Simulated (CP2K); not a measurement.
# HgF2 (Fm-3m) in CP2K: equation of state, part 2 of 2

CP2K 2026.2.

### 7 Single point, PBE, 13.32 Å³/atom (volume scaled by 0.94)

hgf2_eos.inp reads:

```
&GLOBAL
  PROJECT hgf2_eos
  RUN_TYPE ENERGY_FORCE
  PRINT_LEVEL LOW
&END GLOBAL
&FORCE_EVAL
  METHOD QS
  STRESS_TENSOR ANALYTICAL
  &DFT
    BASIS_SET_FILE_NAME BASIS_MOLOPT_UZH
    POTENTIAL_FILE_NAME POTENTIAL_UZH
    WFN_RESTART_FILE_NAME previous-RESTART.kp
    &MGRID
      CUTOFF 750
      REL_CUTOFF 60
      NGRIDS 5
    &END MGRID
    &QS
      METHOD GPW
      EPS_DEFAULT 1.0E-10
    &END QS
    &KPOINTS
      SCHEME MONKHORST-PACK 8 8 8
      GAMMA_CENTERED T
      SYMMETRY T
      SYMMETRY_BACKEND SPGLIB
    &END KPOINTS
    &SCF
      SCF_GUESS RESTART
      EPS_SCF 1.0E-6
      MAX_SCF 100
      ADDED_MOS 12
      CHOLESKY OFF
      EPS_EIGVAL 1.0E-7
      &DIAGONALIZATION ON
        ALGORITHM STANDARD
      &END DIAGONALIZATION
      &MIXING ON
        METHOD BROYDEN_MIXING
        ALPHA 0.4
        BETA 1.5
        NBUFFER 8
      &END MIXING
      &SMEAR ON
        METHOD FERMI_DIRAC
        ELECTRONIC_TEMPERATURE 580.23
      &END SMEAR
    &END SCF
    &XC
      &XC_FUNCTIONAL
        &GGA_X_PBE
        &END GGA_X_PBE
        &GGA_C_PBE
        &END GGA_C_PBE
      &END XC_FUNCTIONAL
    &END XC
    &PRINT
      &KPOINTS ON
      &END KPOINTS
      &MULLIKEN ON
      &END MULLIKEN
      &MO ON
        ENERGIES T
        OCCUPATION_NUMBERS T
        &EACH
          QS_SCF 0
        &END EACH
        ADD_LAST NUMERIC
      &END MO
    &END PRINT
  &END DFT
  &SUBSYS
    &CELL
      A 3.8374027705 0.0000000000 0.0000000000
      B 1.9187013852 3.3232882838 0.0000000000
      C 1.9187013852 1.1077627613 3.1332262417
      PERIODIC XYZ
    &END CELL
    &COORD
      Hg  0.0000000000 0.0000000000 0.0000000000
      F   5.7561041557 3.3232882838 2.3499196813
      F   1.9187013852 1.1077627613 0.7833065604
    &END COORD
    &KIND Hg
      BASIS_SET TZVP-MOLOPT-PBE-GTH-q12
      POTENTIAL GTH-PBE-q12
    &END KIND
    &KIND F
      BASIS_SET TZVP-MOLOPT-PBE-GTH-q7
      POTENTIAL GTH-PBE-q7
    &END KIND
    &PRINT
      &ATOMIC_COORDINATES ON
      &END ATOMIC_COORDINATES
      &CELL ON
      &END CELL
    &END PRINT
  &END SUBSYS
  &PRINT
    &FORCES ON
    &END FORCES
    &STRESS_TENSOR ON
    &END STRESS_TENSOR
  &END PRINT
&END FORCE_EVAL
```

Command:

```sh
> OMP_NUM_THREADS=1 cp2k.psmp -i hgf2_eos.inp -o hgf2_eos.out
```

The run converged. Its results:

```
Free energy            : -2437.4463 eV
Pressure               : 15.3 GPa
Band gap on the k mesh : 0.88 eV, direct
Mulliken charges       : Hg +1.22; F -0.61 e
```

Caveat: Mulliken charges move with the basis; spin-orbit coupling is left out, which moves the levels of the heavy elements; the basis of atomic orbitals isn't converged, which shifts pressures, moduli and gaps.

### 8 Single point, PBE, 15.02 Å³/atom (volume scaled by 1.06)

Edit hgf2_eos.inp of step 7 so:

```diff
@@ -73,5 +73,5 @@
     &CELL
-      A 3.8374027705 0.0000000000 0.0000000000
-      B 1.9187013852 3.3232882838 0.0000000000
-      C 1.9187013852 1.1077627613 3.1332262417
+      A 3.9942022807 0.0000000000 0.0000000000
+      B 1.9971011404 3.4590806430 0.0000000000
+      C 1.9971011404 1.1530268810 3.2612525057
       PERIODIC XYZ
@@ -80,4 +80,4 @@
       Hg  0.0000000000 0.0000000000 0.0000000000
-      F   5.7561041557 3.3232882838 2.3499196813
-      F   1.9187013852 1.1077627613 0.7833065604
+      F   5.9913034211 3.4590806430 2.4459393793
+      F   1.9971011404 1.1530268810 0.8153131264
     &END COORD
```

Potentials or basis: POTENTIAL_UZH Hg GTH-PBE-q12, F GTH-PBE-q7; TZVP-MOLOPT-PBE-GTH basis.

Command:

```sh
> OMP_NUM_THREADS=1 cp2k.psmp -i hgf2_eos.inp -o hgf2_eos.out
```

hgf2_eos.out:

```text

 CP2K| version string:                                       CP2K version 2026.2
 CP2K| Input file name                                              hgf2_eos.inp

 GLOBAL| Force Environment number                                              1
 GLOBAL| Basis set file name                                    BASIS_MOLOPT_UZH
 GLOBAL| Potential file name                                       POTENTIAL_UZH
 GLOBAL| MM Potential file name                                     MM_POTENTIAL
 GLOBAL| Coordinate file name                                      __STD_INPUT__
 GLOBAL| Method name                                                        CP2K
 GLOBAL| Project name                                                   hgf2_eos
 GLOBAL| Run type                                                   ENERGY_FORCE
 GLOBAL| FFT library                                                       FFTW3
[... 8 lines left out ...]
 GLOBAL| CPU model name                                                  UNKNOWN

 CELL| Volume [angstrom^3]:                                            45.058338
 CELL| Vector a [angstrom]:       3.994     0.000     0.000   |a| =     3.994202
 CELL| Vector b [angstrom]:       1.997     3.459     0.000   |b| =     3.994202
 CELL| Vector c [angstrom]:       1.997     1.153     3.261   |c| =     3.994202
 CELL| Angle (b,c), alpha [degree]:                                    60.000000
 CELL| Angle (a,c), beta  [degree]:                                    60.000000
 CELL| Angle (a,b), gamma [degree]:                                    60.000000
 CELL| Numerically orthorhombic:                                              NO
 CELL| Periodicity                                                           XYZ

 CELL_REF| Volume [angstrom^3]:                                        45.058338
 CELL_REF| Vector a [angstrom     3.994     0.000     0.000   |a| =     3.994202
[... 577 lines left out ...]
 MO|     25               1.170331              31.846336               0.000000
 MO| Sum:                                                              25.999997
 MO| E(Fermi):            0.086235 a.u.          2.346577 eV

 [... the levels of further k-points ...]

 !-----------------------------------------------------------------------------!
                     Mulliken Population Analysis

 #  Atom  Element  Kind  Atomic population                           Net charge
       1     Hg       1         10.786907                              1.213093
       2     F        2          7.606547                             -0.606547
       3     F        2          7.606547                             -0.606547
 # Total charge                             26.000000                 -0.000000

 !-----------------------------------------------------------------------------!

 ENERGY| Total FORCE_EVAL ( QS ) energy [hartree]            -89.582847631852374

 FORCES| Atomic forces [hartree/bohr]
 FORCES|   Atom     x               y               z               |f|
 FORCES|      1 -6.13723907E-15  1.04338499E-14  1.68231356E-14   2.07255595E-14
 FORCES|      2 -5.03273230E-08 -3.04766702E-08 -2.39564754E-08   6.35262118E-08
 FORCES|      3  5.03273191E-08  3.04766438E-08  2.39564899E-08   6.35262014E-08
 FORCES| Sum    -1.00636806E-14 -1.60025223E-14  3.13031863E-14
 FORCES| Total atomic force                                       3.65683997E-14

 STRESS| Analytical stress tensor [bar]
 STRESS|                        x                   y                   z
 STRESS|      x        7.72175602911E+03   9.85383790394E+00   6.96770490394E+00
 STRESS|      y        9.85383790394E+00   7.71044076253E+03   4.02376663665E+00
 STRESS|      z        6.96770490394E+00   4.02376663665E+00   7.70760094645E+03
 STRESS| 1/3 Trace                                             7.71326591270E+03
 STRESS| Determinant                                           4.58894995865E+11

 STRESS| Eigenvectors and eigenvalues of the analytical stress tensor [bar]
 STRESS|                        1                   2                   3
 STRESS| Eigenvalues   7.70473208046E+03   7.70475410791E+03   7.73031154972E+03
 STRESS|      x          -0.575701800546     -0.055120906991      0.815799682803
 STRESS|      y           0.718053563776     -0.511321668522      0.472175000237
 STRESS|      z           0.391109340719      0.857619867373      0.333948568930
```

Results:

```yaml
Free_energy: -2437.6733 eV
Pressure: 0.8 GPa
Band_gap_on_the_k_mesh: 0.88 eV, direct
Mulliken_charges: Hg +1.21; F -0.61 e
```

Caveat: Mulliken charges move with the basis; spin-orbit coupling is left out, which moves the levels of the heavy elements; the basis of atomic orbitals isn't converged, which shifts pressures, moduli and gaps.

### 9 Equation of state, PBE

Potentials or basis: POTENTIAL_UZH Hg GTH-PBE-q12, F GTH-PBE-q7; TZVP-MOLOPT-PBE-GTH basis.

No new run: the results of the series are fitted here.

Results:

| Quantity | Value |
| --- | --- |
| Equilibrium volume | 15.17 Å³/atom (rough: see the caveat) |
| Bulk modulus | 81 GPa (rough) |

Energy against volume, from the lowest point:
```csv
volume (Å³/atom),energy (meV/atom)
13.319,75.66
13.603,51.49
13.886,33.30
14.169,19.13
14.453,9.15
14.736,2.91
15.019,0.00
```

Caveat: the minimum lies near or beyond the end of the volumes run; the basis of atomic orbitals isn't converged, which shifts pressures, moduli and gaps. The run has no spin-orbit coupling, so splittings on Hg are missing.
